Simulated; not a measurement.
**PtGe₂: strain energy, fitted**

PtGe₂, Pnnm, a = 5.825 Å, b = 6.273 Å, c = 2.998 Å. The structure is a COD entry; whether it is the stable form wasn't checked. The program: PBE, PAW, 420 eV, Γ-centred 6×6×12 mesh on 6 atoms, Gaussian smearing 0.10 eV; no spin polarisation. Series: strain along c alone, the other axes held, atoms relaxed; x is the strain in per cent. y is the free energy over the unstrained cell, V0 = 18.258 Å³/atom.

```tsv
x (%)	y (meV/atom)
-6.0	?
-4.0	11.74
-2.0	2.68
0.0	0.00
2.0	2.08
4.0	7.76
6.0	16.53
```

Problem. Fit y = c2 x² + c3 x³ to the other rows, turn c2 into a modulus, and predict the missing energy.

Solution. Least squares on the rows shown. y = 0.61854 x² − 0.027264 x³. In eV per unit strain² c2 is 6.185; this is C33 with relaxed ions (E = ½ C33 V0 ε²): 2 × 6.185 × 160.2 / (18.258) = 109 GPa. With a term in x⁴ added, the coefficient of x² becomes 0.5815, 6 % less, which shows how far this figure hangs on the form. At x = -6.0 the fit asked for gives 28.16 meV/atom. The run gave 29.44 meV/atom, so the fit is 1.28 meV/atom too low, 4.3 % of the span of the series, against an rms of 0.21 meV/atom on the fitted rows. The row lies outside the fitted range. With a term in x⁴ added, a fit to the same known rows predicts 29.96 meV/atom, a smaller miss on the other side.

Spin–orbit coupling is left out, which can shift energies with elements as heavy as these.

Wall-clock times with 6 atoms in the input, where recorded: PBE single point, 8.3 s on one thread of AMD EPYC 9R45 (Zen 5); PBE relaxation (6 runs), 62 s to 2.2 min each on one thread of AMD EPYC 7R43 (Zen 3). Launch command: `dft run input.yaml --threads 1 --pin off --max-ram 2560MiB --backend cpu --events-out ev --progress --plain --runs-dir out`. Each time covers all that its run computed. The hosts were shared, and the program was a development build.
